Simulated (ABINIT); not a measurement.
# LuP (Fm-3m) in ABINIT: reference runs, part 2 of 2

ABINIT 10.8.3 (patched build).

## Step 3: Single point, PBE (atoms moved at random, drawn with an rms of 0.05 Å)

run.abi reads:

```
# Pseudopotentials
pp_dirpath "./"
pseudos "Lu.GGA_PBE-JTH.xml, P.GGA_PBE-JTH.xml"

# Structure
acell 3*1.0
rprim
     0.0000000000     5.2191542389     5.2191542389
     5.2191542389     0.0000000000     5.2191542389
     5.2191542389     5.2191542389     0.0000000000
ntypat 2
znucl 71 15
natom 2
typat 1 2
xred
    -0.0199090000     0.0035440000     0.0172500000
     0.4899190000     0.5009730000     0.4967480000
chkprim 0
chksymtnons 0
tolsym 1.0e-6

# Plane-wave basis
ecut 23.0
pawecutdg 45.0

# k points
kptopt 1
ngkpt 8 8 8
nshiftk 1
shiftk 0.0 0.0 0.0

# Exchange and correlation
ixc 11

# Bands and occupations
nband 19
occopt 3
tsmear 0.00183747

# SCF cycle
nstep 100
tolvrs 1.0e-9

# Output
iomode 3
prtwf 0
prteig 0
prtebands 0
prtden 1
prtvha 1
prtvclmb 1
prtpot 1
```

Potentials or basis: JTH PAW PBE v2.0.

Command:

```sh
abinit run.abi > log 2>&1
```

run.abo:

```text
.Version 10.8.3 of ABINIT
 Symmetries : space group P1 (#  1); Bravais aP (primitive triclinic)
================================================================================
 Values of the parameters that define the memory need of the present run
     intxc =       0    ionmov =       0      iscf =      17    lmnmax =      32
     lnmax =       8     mgfft =      32  mpssoang =       4    mqgrid =    3001
     natom =       2  nloc_mem =       2    nspden =       1   nspinor =       1
    nsppol =       1      nsym =       1    n1xccc =       1    ntypat =       2
    occopt =       3   xclevel =       2
       mpw =        1514          nfft =       32768          nkpt =         260
 PAW method is used; the additional fine FFT grid is defined by:
   mgfftf=        48    nfftf =    110592
================================================================================
================================================================================

--------------------------------------------------------------------------------
------------- Echo of variables that govern the present computation ------------
--------------------------------------------------------------------------------
 -outvars: echo values of preprocessed input variables --------
            acell      1.0000000000E+00  1.0000000000E+00  1.0000000000E+00 Bohr
              amu      1.74967000E+02  3.09737620E+01
          chkprim           0
      chksymtnons           0
             ecut      2.30000000E+01 Hartree
                       outvar_i_n : Printing only first  50 k-points.
              ixc          11
                       outvar_i_n : Printing only first  50 k-points.
         kptrlatt        8    0    0      0    8    0      0    0    8
          kptrlen      5.90479897E+01
            natom           2
            nband          19
            ngfft          32      32      32
          ngfftdg          48      48      48
             nkpt         260
            nstep         100
             nsym           1
           ntypat           2
                       prtocc : prtvol=0, do not print more k-points.
           occopt           3
        pawecutdg      4.50000000E+01 Hartree
         pawxcdev           0
        prtebands           0
           prteig           0
           prtpot           1
         prtvclmb           1
           prtvha           1
            prtwf           0
            rprim      0.0000000000E+00  5.2191542389E+00  5.2191542389E+00
                       5.2191542389E+00  0.0000000000E+00  5.2191542389E+00
[... 174 lines left out ...]
   0.10365    0.10564    0.10564    0.10565    0.28785    0.28845    0.28887    0.32562
   0.32776    0.32910    0.35804
      occupation numbers for kpt#   1
   2.00000    2.00000    2.00000    2.00000    2.00000    2.00000    2.00000    2.00000
   2.00000    2.00000    2.00000    2.00000    0.00000    0.00000    0.00000    0.00000
   0.00000    0.00000    0.00000
 prteigrs : prtvol=0 or 1, do not print more k-points.

--- !EnergyTerms
iteration_state     : {dtset: 1, }
comment             : Components of total free energy in Hartree
kinetic             :  1.67486645573539E+01
hartree             :  7.41408118331244E+01
xc                  : -7.86454919616210E+00
Ewald energy        : -1.55783265823252E+02
psp_core            :  7.92076629032249E+00
local_psp           : -1.77573670936754E+02
PAW spherical_terms : -4.19935605432003E+01
internal            : -2.84404803818567E+02
'-kT*entropy'       : -8.80289255091366E-05
total_energy        : -2.84404891847493E+02
total_energy_eV     : -7.73905136230858E+03
...

--- !EnergyTermsDC
iteration_state     : {dtset: 1, }
comment             : '"Double-counting" decomposition of free energy'
band_energy         : -5.42992154884714E+00
Ewald energy        : -1.55783265823252E+02
psp_core            :  7.92076629032249E+00
xc_dc               : -7.22901546910210E+01
PAW spherical_terms : -5.88222161229048E+01
internal            : -2.84404791895702E+02
'-kT*entropy'       : -8.80289255091366E-05
total_energy_dc     : -2.84404879924628E+02
total_energy_dc_eV  : -7.73905103787089E+03
...

--- !EnergyTermsWithPAWCore
iteration_state     : {dtset: 1, }
comment             : 'Components of total free energy, including PAW core contributions'
Total energy        : -1.49057247112778E+04
Total energy DC     : -1.49057246993549E+04
Total energy (eV)   : -4.05605432394844E+05
Total energy DC (eV): -4.05605432070406E+05
...

 Cartesian components of stress tensor (hartree/bohr^3)
  sigma(1 1)= -1.56780469E-05  sigma(3 2)= -8.10080264E-07
  sigma(2 2)= -1.24179720E-06  sigma(3 1)= -1.93301439E-06
  sigma(3 3)=  7.44279289E-07  sigma(2 1)=  2.84361557E-06

-Cartesian components of stress tensor (GPa)         [Pressure=  1.5863E-01 GPa]
- sigma(1 1)= -4.61264065E-01  sigma(3 2)= -2.38333842E-02
- sigma(2 2)= -3.65349350E-02  sigma(3 1)= -5.68712468E-02
- sigma(3 3)=  2.18974527E-02  sigma(2 1)=  8.36620585E-02

== END DATASET(S) ==============================================================
================================================================================

 -outvars: echo values of variables after computation  --------
            acell      1.0000000000E+00  1.0000000000E+00  1.0000000000E+00 Bohr
           etotal     -2.8440487992E+02
            fcart     -7.5496905648E-03 -3.4328860166E-03  2.3205019177E-03
                       7.5496905648E-03  3.4328860166E-03 -2.3205019177E-03
            rprim      0.0000000000E+00  5.2191542389E+00  5.2191542389E+00
                       5.2191542389E+00  0.0000000000E+00  5.2191542389E+00
                       5.2191542389E+00  5.2191542389E+00  0.0000000000E+00
           strten     -1.5678046889E-05 -1.2417971990E-06  7.4427928883E-07
                      -8.1008026378E-07 -1.9330143907E-06  2.8436155712E-06
           xangst      5.7430064471E-02 -7.3437790434E-03 -4.5197797685E-02
                       2.7555632083E+00  2.7250336357E+00  2.7367024836E+00
             xred     -1.9909000000E-02  3.5440000000E-03  1.7250000000E-02
                       4.8991900000E-01  5.0097300000E-01  4.9674800000E-01
 Calculation completed.
```

It took 6.4 min on 1 thread of Arm Neoverse V1, shared host; peak memory 0.44 GiB.

What came out:

| Item | Value |
| --- | --- |
| Free energy | -7739.0510 eV |
| Pressure | 0.2 GPa |
| Largest force | 0.443 eV/Å |
| Band gap on the k mesh | none (metal or under the smearing width) |
| Valence electrons inside the program's atomic spheres | Lu 22.70; P 1.60 |

Forces in eV/Å, atoms in the order of the input:
```
Lu  -0.388 -0.177  0.119
P    0.388  0.177 -0.119
```

Stress tensor (GPa, compression positive):
```
 0.46 -0.08  0.06
-0.08  0.04  0.02
 0.06  0.02 -0.02
```
